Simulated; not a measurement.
Relaxed structure of THF on the (111) surface of CaF2, one molecule per 52.6 Å² (the molecule's atoms stand last):

```xyz
49
Lattice="7.7929 0.0000 0.0000 -3.8965 6.7489 0.0000 0.0000 0.0000 28.9328" Properties=species:S:1:pos:R:3 pbc="T T T"
F     1.9482    3.3744    8.0000
F     3.8965    0.0000    8.0000
F    -1.9482    3.3744    8.0000
F     0.0000    0.0000    8.0000
Ca    1.9482    1.1248    8.7954
Ca    0.0000    4.4993    8.7954
Ca    5.8447    1.1248    8.7954
Ca    3.8965    4.4993    8.7954
F     3.8965    2.2496    9.5907
F     1.9482    5.6241    9.5907
F     0.0000    2.2496    9.5907
F    -1.9482    5.6241    9.5907
F     3.8965    4.4993   11.1815
F     5.8447    1.1248   11.1815
F     0.0000    4.4993   11.1815
F     1.9482    1.1248   11.1815
Ca    3.8957    2.2504   11.9544
Ca    1.9560    5.6286   11.9813
Ca    0.0012    2.2386   11.9811
Ca   -1.9577    5.6307   11.9811
F    -1.9321    3.3837   12.7694
F    -0.0040   -0.0020   12.7863
F     1.9324    3.3860   12.7687
F     3.8979   -0.0177   12.7711
F    -1.9653    5.6417   14.3765
F     0.0081    2.2260   14.3748
F     1.9611    5.6301   14.3830
F     3.8886    2.2506   14.2720
Ca   -1.9530    3.3719   15.1021
Ca   -0.0112   -0.0027   15.2715
Ca    1.9583    3.3686   15.1136
Ca    3.8953    0.0126   15.1175
F    -0.0103    4.4891   15.9845
F     2.0326    1.1753   15.9826
F     3.9059    4.4035   15.9598
F     5.7642    1.1832   15.9484
C     0.5519   -0.4270   20.0386
C     0.3606    1.0920   19.9191
C    -0.3006    1.2539   18.5422
O    -0.0509    0.0225   17.8161
C     0.8326   -0.8108   18.5921
H     1.3688   -0.7064   20.7174
H    -0.3711   -0.9125   20.3877
H    -0.2532    1.5152   20.7247
H     1.3362    1.5972   19.9375
H     0.1172    2.0997   17.9762
H    -1.3913    1.3773   18.5995
H     1.8826   -0.5984   18.3196
H     0.5988   -1.8499   18.3327
```

Theory: DFT PBE, scalar-relativistic, plane waves, PAW. Plane waves to 420 eV, a k mesh through Γ of 2×2×1 on the computed 49-atom cell and Gaussian smearing (0.05 eV); no spin polarisation. A dipole correction removes the field between periodic images along c.

The slab and the molecular layer are also computed alone at these places.

Q: How does the adsorption energy per molecule split into interaction and deformation?

A: E_ads = -0.295 eV: interaction of the rigid parts -0.404 eV, deformation of the slab +0.090 eV, deformation of the molecule with its lateral interactions +0.019 eV.

Q: How much charge moves across the plane at z = 16.90 Å, midway between slab and molecule?

A: About 0.02 electrons a cell move down to the slab; half the integral of |Δρ| is 0.19 e.

Q: How does the density difference (whole less rigid parts, positive where electrons gather), summed over the plane, run along c?

A: (z (Å), Δρ (e/Å)): (6.08, 0.000), (6.37, 0.000), (6.51, 0.000), (6.80, 0.000), (7.09, 0.000), (7.38, 0.000), (7.52, 0.000), (7.81, 0.000), (8.10, 0.000), (8.25, 0.000), (8.54, 0.000), (8.82, 0.000), (9.11, 0.000), (9.26, 0.000), (9.55, 0.000), (9.84, 0.000), (9.98, 0.000), (10.27, 0.000), (10.56, 0.000), (10.71, 0.000), (10.99, 0.000), (11.28, 0.000), (11.57, 0.000), (11.72, 0.000), (12.01, 0.001), (12.30, 0.001), (12.44, 0.002), (12.73, -0.001), (13.02, 0.002), (13.31, 0.000), (13.45, -0.001), (13.74, -0.002), (14.03, -0.001), (14.18, 0.001), (14.47, 0.006), (14.76, 0.009), (15.05, -0.004), (15.19, -0.005), (15.48, 0.000), (15.77, -0.020), (15.91, -0.020), (16.20, -0.008), (16.49, 0.040), (16.78, 0.072), (16.93, 0.078), (17.22, 0.060), (17.50, -0.012), (17.65, -0.028), (17.94, -0.007), (18.23, -0.047), (18.52, -0.043), (18.66, -0.028), (18.95, -0.010), (19.24, -0.006), (19.38, -0.008), (19.67, -0.011), (19.96, -0.003), (20.11, 0.001), (20.40, 0.000), (20.69, -0.004), (20.98, -0.006), (21.12, -0.005), (21.41, -0.004), (21.70, -0.002), (21.84, -0.002), (22.13, -0.001), (22.42, -0.001), (22.71, 0.000), (22.86, 0.000), (23.15, 0.000)

Wall-clock times, where recorded: PBE cell relaxation (3 atoms), 2.6 s; PBE single point (3 runs, 13 to 49 atoms), 4 to 30 s each; PBE relaxation (4 runs, 13 to 49 atoms), 30 s to 8.4 min each. They ran on 4 threads of Arm Neoverse V1 or Arm Neoverse V2. Launch command of the longest: `dft run input.yaml --threads 4 --pin off --max-ram 10240MiB --backend cpu --events-out ev --progress --plain --runs-dir out`. The times give a sense of scale, and aren't a controlled comparison. The hosts were shared, and the program was a development build.
